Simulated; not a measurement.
## Ag₃SI from LDA upwards

The starting cell is an entry of the Crystallography Open Database (2001):

```
Ag S I
1.0
     3.44169    1.98706    2.81013
    -3.44169    1.98706    2.81013
     0.00000   -3.97412    2.81013
Ag S I
3 1 1
Direct
  0.53000 0.88950 0.01750
  0.01750 0.53000 0.88950
  0.88950 0.01750 0.53000
  0.03190 0.03190 0.03190
  0.50000 0.50000 0.50000
```

Atoms and cell were relaxed at zero pressure with plane-wave PAW DFT (one set of PAW datasets, made under PBE, for all functionals; 420 eV; 6×6×6 Γ-centred mesh, fermi-dirac occupations of width 0.020 eV; no spin polarisation, no spin-orbit coupling, no dispersion correction), keeping the symmetry (R3, No. 146).

Problem. How do the functionals compare with each other and with the entry?

Solution. The relaxed conventional cells:

| functional | a (Å) | c (Å) | volume (Å³/atom) | formation energy (eV/atom) |
| --- | --- | --- | --- | --- |
| LDA | 6.715 | 8.153 | 21.23 | -0.051 |
| PBEsol | 6.807 | 8.283 | 22.16 | -0.069 |
| PBE | 6.968 | 8.596 | 24.10 | -0.092 |
| the entry | 6.883 | 8.430 | 23.06 | – |

LDA gives the smallest volume and PBE the largest, 13.5 % more, the usual order, since LDA overbinds and PBE's gradient terms loosen the lattice. Against the entry's volume: LDA -8.0 %, PBEsol -3.9 %, PBE +4.5 %. No verdict is drawn from this: no functional comes within 3 %, so the entry may be off as well as the functionals. The formation energies span 0.04 eV an atom, lowest under PBE.

Caveats: each relaxation keeps the start's symmetry, so a distorted cell may lie lower; computed cells are at 0 K with fixed nuclei, while the entry holds thermal expansion, often some tenths of a per cent in volume and more in soft crystals; no spin-orbit coupling, which moves formation energies of heavy elements; formation energies are at zero smearing against the elements' usual phases under the same functional, gases as free molecules, uncorrected.

Timing: 4 timed runs behind this (inputs of 5 atoms) needed 19 to 25 s of wall time each, on 2 threads of AMD EPYC 9R45 (Zen 5). Launch command: `dft run input.yaml --threads 2 --pin off --max-ram 5632MiB --backend cpu --events-out ev --progress --plain --runs-dir out`. The hosts were shared, and the program was a development build.
